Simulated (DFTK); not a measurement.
The system is Si.

```
CELL_PARAMETERS angstrom
0.00000 2.72185 2.72185
2.72185 0.00000 2.72185
2.72185 2.72185 0.00000
ATOMIC_POSITIONS crystal
Si 0.50000 0.50000 0.50000
Si 0.75000 0.75000 0.75000
```

Program: DFTK 0.8.2. Alike in all runs: task band structure; no spin polarisation; cell as given; k mesh 8 × 8 × 8; smearing fermi-dirac 0.05 eV.

Question: Order these runs on this cell by their pressure, lowest first.
A. level LDA; potentials or basis cp2k.nc.sr.lda.v0_1.largecore.gth (LDA, GTH); cutoff (eV) 599
B. level r2SCAN; potentials or basis cp2k.nc.sr.pbe.v0_1.largecore.gth (PBE, GTH); cutoff (eV) 735
C. level TASK; potentials or basis cp2k.nc.sr.pbe.v0_1.semicore.gth (PBE, GTH); cutoff (eV) 735; SCF solver ScfAndersonSolver

Answer: A (-3.1 GPa), B (-0.1 GPa), C (1.5 GPa).

Caveats: GTH potentials come without recommended cutoffs, and this one wasn't checked for convergence; the potentials were made for another functional, which shifts forces and pressure (some runs); the program warned that the kinetic-energy density falls under its von Weizsäcker bound, which can give unphysical results (some runs).

Runs at the PBE level aren't shown here.

Wall-clock times with 2 atoms in the input: LDA band structure, 35 s; TASK band structure, 2.3 min; r2SCAN band structure, 2.5 min. They ran on one thread of Intel Xeon Platinum 8488C (Sapphire Rapids). Launch command: `julia --threads=1 run.jl`. This isn't a like-for-like benchmark. The hosts were shared, so the times are rough.
